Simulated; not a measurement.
Runs of the program on CuPd (Skaergaardite). It takes space group Pm-3m (No. 221, cubic). The conventional cell has a = 2.988 Å, b = 2.988 Å, c = 2.988 Å, α = 90.00°, β = 90.00°, γ = 90.00°. Pd (site symmetry m-3m) has 8 Cu at 2.59 Å as nearest neighbours. Around Cu (site symmetry m-3m) lie 8 Pd at 2.59 Å.

```csv
task,level,cell,k mesh,smearing,gap on the mesh (eV),pressure (GPa),relaxed volume (Å³/atom)
relaxation of cell and atoms,BLYP+D3(BJ),relaxed,9 × 9 × 9,fermi-dirac 0.05 eV,none,0.0,13.04
single point,PBE,as given,9 × 9 × 9,gaussian 0.028 eV,none,4.4,-
relaxation of cell and atoms,revPBE+D4,relaxed,9 × 9 × 9,fermi-dirac 0.05 eV,none,0.0,(a)
relaxation of cell and atoms,revPBE+D3(BJ),relaxed,9 × 9 × 9,fermi-dirac 0.05 eV,none,0.0,12.79
relaxation of cell and atoms,BLYP+D4,relaxed,9 × 9 × 9,fermi-dirac 0.05 eV,none,0.0,13.53
single point,PBE,as given,9 × 9 × 9,gaussian 0.027 eV,none,4.4,-
phonons,LDA,as given,7 × 7 × 7,fermi-dirac 0.05 eV,none,-,-
```

Alike in all rows: potentials or basis built-in PAW; no spin polarisation; cutoff (eV) 420.

Estimate the missing entries.

(a) 13.16.

Caveats: the PAW data sets come from PBE, with cores solved anew for the run's functional, which leaves a small shift of forces and pressure (some runs); the plane-wave basis is chosen anew once the cell has moved, so the energies of steps on either side of that aren't comparable (some runs); pairwise dispersion overbinds metals, which lowers pressure and volume (some runs).

A k mesh can miss the band edges, and the runs leave out spin-orbit coupling on Pd.

A gap of «none» marks a metal or a gap under the smearing width.

Wall time of the runs: PBE single point (2 runs, 2 atoms), 0.75 to 0.96 s each; BLYP+D3(BJ) cell relaxation (2 atoms), 3.3 s; revPBE+D4 cell relaxation (2 atoms), 3.9 s; BLYP+D4 cell relaxation (2 atoms), 4 s; LDA phonon run, 4.1 s; revPBE+D3(BJ) cell relaxation (2 atoms), 4.8 s. They ran on 2 threads of Arm Neoverse V1. This isn't a like-for-like benchmark. The hosts were shared, and the program was a development build.
